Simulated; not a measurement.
Level of theory: DFT PBE, scalar-relativistic, plane waves, PAW, and for the lanthanide a 4f-in-core norm-conserving potential. Cutoff 690 eV, Γ-centred meshes of about 0.25 Å⁻¹ or finer for metals and 0.3 Å⁻¹ for insulators (2π included), Gaussian smearing. No spin polarisation. Cell and atoms relax within the symmetry of the start, first on a coarse mesh.

One candidate of a structure search for TbZn was built on the sites of a database cell of PmPr (P-6m2), with a guessed size:

```
Tb Zn
1.0
     3.42240    0.00000    0.00000
    -1.71120    2.96388    0.00000
     0.00000    0.00000    5.35961
Tb Zn
1 1
Direct
  0.33333 0.66667 0.00000
  0.66667 0.33333 0.50000
```

Question: Where does the relaxation end?

Answer: It goes from P-6m2 at 27.2 Å³/atom to P-6m2 at 24.8 Å³/atom. Conventional cell: a = 3.519 Å, c = 4.616 Å. Tb is surrounded by 6 Zn at 3.07 Å and 6 Tb at 3.52 Å; Zn has 6 Tb at 3.07 Å and 6 Zn at 3.52 Å.

Space group P-6m2 (No. 187). a = 3.519 Å, b = 3.519 Å, c = 4.616 Å, α = 90.00°, β = 90.00°, γ = 120.00°
```csv
atom,site,symmetry,x,y,z
Tb,1a,-6m2,0.0000,0.0000,0.0000
Zn,1d,-6m2,0.3333,0.6667,0.5000
```

Question: Compare it with the best structure found for TbZn at this level.

Answer: It lies 291 meV/atom above the lowest cell, into which a cell as deposited in COD also relaxes. That cell is of the caesium chloride type. Space group Pm-3m (No. 221), cubic, a = 3.572 Å. Tb has 8 Zn at 3.09 Å and 6 Tb at 3.57 Å; Zn is surrounded by 8 Tb at 3.09 Å and 6 Zn at 3.57 Å. Counting all near atoms (those within 1.25 times the shortest distance at each site; a plus sign parts nearer from farther groups), the guess's end has Tb 6+6, Zn 6+6 and the lowest cell has Tb 8+6, Zn 8+6. The lowest cell has 22.8 Å³/atom and no gap on its mesh; the guess's end has none either.

The guess's end is held by its symmetry and can be a saddle point. Forms with larger cells weren't tried and may lie lower. Some structure types and database cells were kept out of the candidates from the start, so a known form may be missing.

The lanthanide is trivalent by construction, without f bands, f moments or other valences.

Run times: 5 of the runs behind this (PBE cell relaxation; inputs of 2 atoms) needed 67 s to 3.7 min of wall time each (median 81 s), on one thread of Intel Xeon at 2.5 GHz (Skylake/Cascade Lake). Launch command: `dft run input.yaml --threads 1 --pin off --max-ram 2816MiB --backend cpu --events-out ev --progress --plain --runs-dir out`. The hosts were shared with other jobs. The program was a development build.
